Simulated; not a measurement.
# AsP (R3m): further runs

Runs on AsP. Level: HSE06 form with a typed share of exact exchange. Tasks: single point.

All numbers are computed with an electronic-structure code; they aren't measurements. Logs are shortened: lines on timing, memory, paths and dates and some standing lists are left out, and cuts for length are marked.

## 1. The structure

The structure is trigonal, space group R3m (No. 160). The conventional cell has a = 3.685 Å, b = 3.685 Å, c = 9.979 Å, α = 90.00°, β = 90.00°, γ = 120.00°. As (site symmetry 3m) has 3 P at 2.45 Å as nearest neighbours. P (site symmetry 3m) is surrounded by 3 As at 2.45 Å.

The cell comes from a database or a generator and needn't be the stable form of this composition.

## 2. Single point, HSE06 form with a typed share of exact exchange

The input, input.yaml:

```yaml
crystal:
  lattice:
    - [1.8426322155, 1.0638442056, 3.3262746275]
    - [-1.8426322155, 1.0638442056, 3.3262746275]
    - [0.0, -2.1276884113, 3.3262746275]
  atoms:
    - { symbol: As, position: [0.772523, 0.772523, 0.772523] }
    - { symbol: P, position: [0.227477, 0.227477, 0.227477] }
hamiltonian:
  xc: { exchange: pbe, correlation: pbe, exx: { coeff: 0.05, omega: 0.2 } }
  pseudopotentials: { kind: paw }
kpoints:
  mp_grid: { grid: [5, 5, 5] }
scf:
  occupations: { method: fermi_dirac, width: 0.05 }
output:
  forces: true
  stress: true
  eigenvalues: true
  write_density: true
  write_potential: true
  elf: true
  volumetric_format: npy
```

Potentials or basis: built-in PAW.

Run with:

```
dft run input.yaml --threads 2 --pin off --max-ram 5632MiB --backend cpu --events-out ev --progress --plain --runs-dir out
```

What it wrote:

```text
Warning: output.stress: scf.convergence.dr2_threshold = 1e-7 eV (the SCF's general default) is looser than the 2e-10 eV advised for a printed stress (1e-10 eV for each atom of the cell: 2). What an SCF threshold leaves in a stress goes as its square root, and in the free energy as the threshold itself, and one threshold admits the most on a small cell: of the crystals measured, under no hybrid functional and no lock of the moments, on runs that ended without the residual-converged pass, on stresses that held no estimate of that error, the worst erred by over 100 MPa in a component at 1e-7 eV an atom and by under 5 at 1e-10. Set scf.convergence.dr2_threshold to 2e-10 eV or tighter. The threshold is an SCF's pass mark: one that does not reach it within its budget of iterations ends unconverged, or closes short of it on a stop that the run arms, and scf.convergence.dr2_threshold's page says what that costs each kind of run
Warning: output.stress: scf.exx.energy_threshold = 1e-6 eV is looser than the 2e-8 eV advised for a stress under a hybrid functional (1e-8 eV for each atom of the cell: 2). Every SCF of the exchange loop can meet its threshold on dr2 while the loop round them stops early: no threshold on dr2 bounds what that leaves in the stress. Set scf.exx.energy_threshold to 2e-8 eV or tighter. The threshold is the loop's pass mark: a loop that does not reach it within its budget of cycles ends unconverged, and scf.exx.energy_threshold's page has the law
Warning: RAYON_NUM_THREADS=2 ignored (pool sized by the plan → 2); use --threads N
Engine: dft, aarch64-unknown-linux-gnu
Pseudopotentials: kind: paw
Pseudopotential: As, paw, valence charge 15, recommended cutoff 420 eV (normal), As.paw
Pseudopotential: P, paw, valence charge 5, recommended cutoff 420 eV (normal), P.paw
Functional definition: unnamed
  parameter a_1 = 0.05
  parameter omega_1 = 0.2/angstrom
  exchange = pbe_x + (-a_1)*pbe_x_sr(omega_1) + a_1*exact_x_sr(omega_1)
  correlation = pbe_c
Crystal: 2 atoms, lattice volume = 39.122 Å³
Basis set: ecut = 420 eV, 773 PW (Γ), exchange–correlation on 54×54×54 points (8 copies of the dense FFT grid, shifted against one another)
Bands: 14, of which v1, the nominal top of the filled ones, is band 10 counted from 1 (9 counted from 0)
Symmetry: 6 space group operations
Space group: R3m (ITA 160), of the structure as read, at distance tolerance 3.4e-5 Å
k-points: 19 of 125 (time reversal used)
Non-local potential: As, projectors of the file, l = 0: 2, l = 1: 2, l = 2: 3, l = 3: 1
Non-local potential: P, projectors of the file, l = 0: 2, l = 1: 2, l = 2: 2
PAW form: soft (Blöchl's): semilocal exchange-correlation on the pseudo side does not see the compensation charge
PAW frozen core: As, regenerated for the run's functional, and the local potential with it (the file was generated under x = pbe(κ = 0.804, μ = 0.2195149727645171), c = pbe(β = 0.06672455060314922))
PAW frozen core: P, regenerated for the run's functional, and the local potential with it (the file was generated under x = pbe(κ = 0.804, μ = 0.2195149727645171), c = pbe(β = 0.06672455060314922))
PAW one-centre angular grid: As, 590 points (default); XC on 64 Gauss nodes
PAW one-centre angular grid: P, 110 points (default); XC on 64 Gauss nodes
Initial density: superposition of atomic densities (neutral atoms: chi_scale 0, normalization atom), corrected by the library's trained network
Initial wavefunctions: pseudopotential atomic-orbital guess
Functional: x = pbe(κ = 0.804, μ = 0.2195149727645171), c = pbe(β = 0.06672455060314922), warm-up for x = pbe(κ = 0.804, μ = 0.2195149727645171) + 0.05 (exact − pbe) at short range (hse, ω = 0.2 Å⁻¹), c = pbe(β = 0.06672455060314922)
SCF iter   1: F=—  HF=-5611.739556 eV  |F-HF|=—  |Δ(HF+E_count)|=         —  Δρ=2.33e-3  dr2=2.47e-3  ethr=1.77e-3  ⟨swp⟩=8.1  Hψ=1156  notcnv=0
preconditioner: auto → none  [insulator: Δε(μ)=0.328 eV  Ē_g=10.272 eV  σ=0.050 eV  W_gap=0.93  n_scr=14 (ndim 8)  ℏωp=18.8 eV  f_vac=0.000  D(μ)=0.14/eV (n_scr^D=0)]
iter 2 solved again at ethr=1.16e-6 eV; its pass at ethr=1.23e-5 eV (dr2=2.31e-4 eV) is discarded
SCF iter   2: F=—  HF=-5611.739254 eV  |F-HF|=—  |Δ(HF+E_count)|=   3.02e-4  Δρ=9.10e-4  dr2=2.31e-4  ethr=1.16e-6  ⟨swp⟩=2.4  Hψ=1128  notcnv=0  defer=6
SCF iter   3: F=—  HF=-5611.739329 eV  |F-HF|=—  |Δ(HF+E_count)|=   7.42e-5  Δρ=3.18e-4  dr2=2.89e-5  ethr=1.16e-6  ⟨swp⟩=2.2  Hψ=468  notcnv=0  defer=1
SCF iter   4: F=-5611.739346 eV  HF=-5611.739346 eV  |F-HF|=4.67e-8  |Δ(HF+E_count)|=   1.74e-5  Δρ=3.03e-5  dr2=1.77e-7  ethr=1.45e-7  ⟨swp⟩=3.1  Hψ=559  notcnv=0  defer=1
SCF 1 stopped early in 4 iterations: F = -5611.739346 eV  dr2 = 1.77e-7
Initial density: handed on by an earlier stage of this run
Initial wavefunctions: those handed on with the density
Functional: x = pbe(κ = 0.804, μ = 0.2195149727645171) + 0.05 (exact − pbe) at short range (hse, ω = 0.2 Å⁻¹), c = pbe(β = 0.06672455060314922)
Exchange kernel: α = 0.0500, screened, ω = 0.2000 Å⁻¹, Wigner–Seitz truncation, v(0) = 1123.3689 eV·Å³, q-mesh 5×5×5, nearest image of the exchange supercell L = 18.43 Å, pair-density grid 15×15×15, without the augmentation charges, whose exchange is taken in its separable form by FFT convolution over the k-point mesh (sized by the pseudopotential files, 24×24×24 at the most), smooth part of the exact exchange by density-matrix convolution
Frozen-core exchange: fock
SCF iter   1: F=—  HF=-5612.021253 eV  |F-HF|=—  |Δ(HF+E_count)|=         —  Δρ=1.33e-3  dr2=4.40e-4  ethr=8.87e-9  ⟨swp⟩=11.3  Hψ=1547  notcnv=0
preconditioner: auto → none  [insulator: Δε(μ)=0.346 eV  Ē_g=10.549 eV  σ=0.050 eV  W_gap=0.94  n_scr=14 (ndim 8)  ℏωp=18.8 eV  f_vac=0.000  D(μ)=0.11/eV (n_scr^D=0)]
SCF iter   2: F=—  HF=-5612.020905 eV  |F-HF|=—  |Δ(HF+E_count)|=   3.48e-4  Δρ=5.88e-4  dr2=1.50e-4  ethr=8.87e-9  ⟨swp⟩=5.0  Hψ=979  notcnv=0
SCF iter   3: F=—  HF=-5612.020880 eV  |F-HF|=—  |Δ(HF+E_count)|=   2.50e-5  Δρ=2.44e-4  dr2=1.76e-5  ethr=8.87e-9  ⟨swp⟩=4.0  Hψ=846  notcnv=0
SCF iter   4: F=—  HF=-5612.020935 eV  |F-HF|=—  |Δ(HF+E_count)|=   5.54e-5  Δρ=1.31e-4  dr2=2.97e-6  ethr=8.87e-9  ⟨swp⟩=3.9  Hψ=684  notcnv=0
SCF iter   5: F=—  HF=-5612.020935 eV  |F-HF|=—  |Δ(HF+E_count)|=   4.13e-7  Δρ=4.98e-5  dr2=4.83e-7  ethr=8.87e-9  ⟨swp⟩=3.0  Hψ=553  notcnv=0
SCF iter   6: F=-5612.020935 eV  HF=-5612.020935 eV  |F-HF|=1.63e-9  |Δ(HF+E_count)|=   3.01e-8  Δρ=7.68e-6  dr2=2.58e-8  ethr=2.33e-9  ⟨swp⟩=2.2  Hψ=529  notcnv=0  defer=2
SCF 2 converged in 6 iterations: F = -5612.020935 eV  dr2 = 2.58e-8
  Residual-converged pass: ⟨swp⟩=3.9  Hψ=667  notcnv=0  max |occ|·‖R‖ = 5.6e-6 eV (tolerance 6.7e-6 eV)  dr2=2.45e-8  dr2_onsite=2.10e-9  max |Δocc| = 2.8e-11
hybrid outer 1: dexx = +6.036e-5 eV, tail = 1.55e-7 eV
Exchange kernel: α = 0.0500, screened, ω = 0.2000 Å⁻¹, Wigner–Seitz truncation, v(0) = 1123.3689 eV·Å³, q-mesh 5×5×5, nearest image of the exchange supercell L = 18.43 Å, pair-density grid 15×15×15, without the augmentation charges, whose exchange is taken in its separable form by FFT convolution over the k-point mesh (sized by the pseudopotential files, 24×24×24 at the most), smooth part of the exact exchange by density-matrix convolution
Frozen-core exchange: fock
SCF iter   1: F=—  HF=-5612.020937 eV  |F-HF|=—  |Δ(HF+E_count)|=         —  Δρ=1.08e-5  dr2=2.50e-8  ethr=3.88e-9  ⟨swp⟩=6.6  Hψ=696  notcnv=0
preconditioner: auto → none  [insulator: Δε(μ)=0.346 eV  Ē_g=10.550 eV  σ=0.050 eV  W_gap=0.94  n_scr=14 (ndim 8)  ℏωp=18.8 eV  f_vac=0.000  D(μ)=0.11/eV (n_scr^D=0)]
SCF iter   2: F=-5612.020937 eV  HF=-5612.020937 eV  |F-HF|=7.00e-11  |Δ(HF+E_count)|=  7.91e-10  Δρ=1.17e-6  dr2=3.88e-10  ethr=1.23e-10  ⟨swp⟩=3.0  Hψ=572  notcnv=0
SCF 3 converged in 2 iterations: F = -5612.020937 eV  dr2 = 3.88e-10
  Residual-converged pass: ⟨swp⟩=4.1  Hψ=703  notcnv=0  max |occ|·‖R‖ = 4.3e-7 eV (tolerance 4.4e-7 eV)  dr2=3.99e-10  dr2_onsite=1.20e-10  max |Δocc| = 8.1e-13
hybrid outer 2: dexx = +4.914e-10 eV, tail = 1.03e-9 eV, Δε = 1.32e-4 eV (about 2.09e-5 eV left of the loop's levels), ΔF = 2.78e-4 eV/Å (tail 1.16e-4)
hybrid SCF converged: 2 outer / 8 inner (+4 warm-up), last move |dexx| = 4.91e-10 eV, tail = 1.03e-9 eV
Stability not checked: this state was not tested for a lower state beside it, because the functional holds exact exchange (a hybrid, or Hartree-Fock), whose exchange loop this test does not read (fock_operator; see scf.lower_state_search)
Free energy (F): -5612.020937 eV
Frozen-core exchange: fock
Harris-Foulkes:  -5612.020937 eV  (|F-HF|=7.00e-11)
Internal energy: -5612.019626 eV  (E = F + TS)
E sigma→0 (E₀):  -5612.020281 eV
Entropy (-TS):   -0.001312 eV (-0.656 meV/atom)
Fermi energy:    9.999604 eV
--- Per-component energies (eV) ---
  E_band       = -242.442575
  E_kinetic    = 170.496689
  E_local      = -1879.208468  (includes V_loc(G=0)·N_el)
  E_nonlocal   = -636.914616
  E_hartree    = 1013.253641
  E_xc         = -134.696340
  E_vxc        = -133.731708  (∫ρ·V_xc dr)
  E_exx        = -13.787643  (= α·E_x^exact, valence–valence)
  E_paw        = -2395.442386  (= ΣΔE_a)
  E_vpaw       = 237.983880  (= ΣTr[D̂ρ^β])
  E_aug_tail   = 0.000011  (compensation charges beyond the density's cutoff)
  E_ewald      = -1735.553768
  E_core_change = -0.166746  (= ΣΔE_core)
  E_smearing   = -0.001312  (= −TS)
  E_closure    = 0.000000  (closes the sum)
  Σ components = -5612.020937   (vs F -5612.020937, Δ=9.09e-13)
--- Forces (eV/Å), atoms counted from 1 ---
  atom   1  As    -0.00000000    -0.00000000     0.29018703
  atom   2  P      0.00000000     0.00000000    -0.29017684
  max |Σ_I F_I| component: 1.02e-5 eV/Å
--- Stress (GPa, compression-positive) ---
       -0.941425       0.000000      -0.000000
        0.000000      -0.941425       0.000000
       -0.000000       0.000000      -1.198443
  P = ⅓ Tr σ = -1.0271 GPa (-10.271 kbar)
--- Band table (eV; the first three rows and the last of 19) ---
  k-point 0: bands = ["-27.3745", "-27.3745", "-27.3465", "-27.3465", "-27.3363", "-5.7147", "4.8253", "7.2605", "7.4587", "7.4587", "11.6147", "12.8537", "12.8537", "16.2963"]
  k-point 1: bands = ["-27.3745", "-27.3732", "-27.3467", "-27.3467", "-27.3354", "-5.1447", "2.6647", "7.0606", "7.1574", "8.2008", "11.5480", "12.1955", "12.2492", "15.4184"]
  k-point 2: bands = ["-27.3747", "-27.3712", "-27.3471", "-27.3471", "-27.3341", "-3.5193", "-0.5371", "6.7891", "7.0150", "9.0694", "10.1728", "10.5400", "11.0734", "17.7632"]
  k-point 18: bands = ["-27.3748", "-27.3734", "-27.3462", "-27.3457", "-27.3349", "-3.6388", "-0.1664", "4.5473", "6.7358", "8.4240", "11.6410", "12.0839", "14.3770", "17.2180"]
```

It took 26 s on 2 threads of Arm Neoverse N1, shared host; peak memory 0.86 GiB.

What came out:

- Free energy: -5612.0209 eV
- Pressure: -1.0 GPa
- Largest force: 0.290 eV/Å
- Band gap on the k mesh: 0.35 eV, indirect (least direct gap 0.87 eV)

Forces in eV/Å, atoms in the order of the input:
```
As   0.000  0.000  0.290
P    0.000  0.000 -0.290
```

Caveat: odd divisions of the mesh miss points on the zone boundary, where band edges often lie, so the gap on the mesh can be too wide; the PAW data sets come from PBE, with cores solved anew for the run's functional, which leaves a small shift of forces and pressure; the thresholds are loose for stress. A k mesh can miss the band edges.

(Continued in part 2 of 2.)
